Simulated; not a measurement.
# CdBr2 (P6_3mc), zone-centre modes

Theory: DFT PBE+D3(BJ), scalar-relativistic, plane waves, PAW. Settings: plane waves to 420 eV, k-mesh 6×6×2 (Γ-centred), Gaussian smearing 0.05 eV. No spin polarisation.

Zero of the scan (relaxed at this level; it needn't be the usual structure):

```yaml
crystal:
  lattice:
    - [3.99969, 0.00000, 0.00000]
    - [-1.99984, 3.46383, 0.00000]
    - [0.00000, 0.00000, 12.58986]
  atoms:
    - { symbol: Cd, position: [0.33333, 0.66667, 0.37502] }
    - { symbol: Cd, position: [0.66667, 0.33333, 0.87502] }
    - { symbol: Br, position: [0.33333, 0.66667, 0.00014] }
    - { symbol: Br, position: [0.66667, 0.33333, 0.50014] }
    - { symbol: Br, position: [0.00000, 0.00000, 0.24984] }
    - { symbol: Br, position: [0.00000, 0.00000, 0.74984] }
```

Harmonic modes by finite displacements of 0.02 Å, without the LO–TO term.

**Question.** At this geometry, is the structure stable against these modes?

**Answer.** Yes: no mode is imaginary beyond 10 cm⁻¹, and only the three translations lie near zero.

**Question.** List the wavenumbers in cm⁻¹.

**Answer.** 0, 0, 0, 18, 18, 35, 72, 72, 77, 77, 106, 106, 108, 108, 136, 143, 158, 178.

Cost: 1 run of about 0.84 core-minutes, on Intel Xeon Platinum 8375C (Ice Lake) (shared hosts).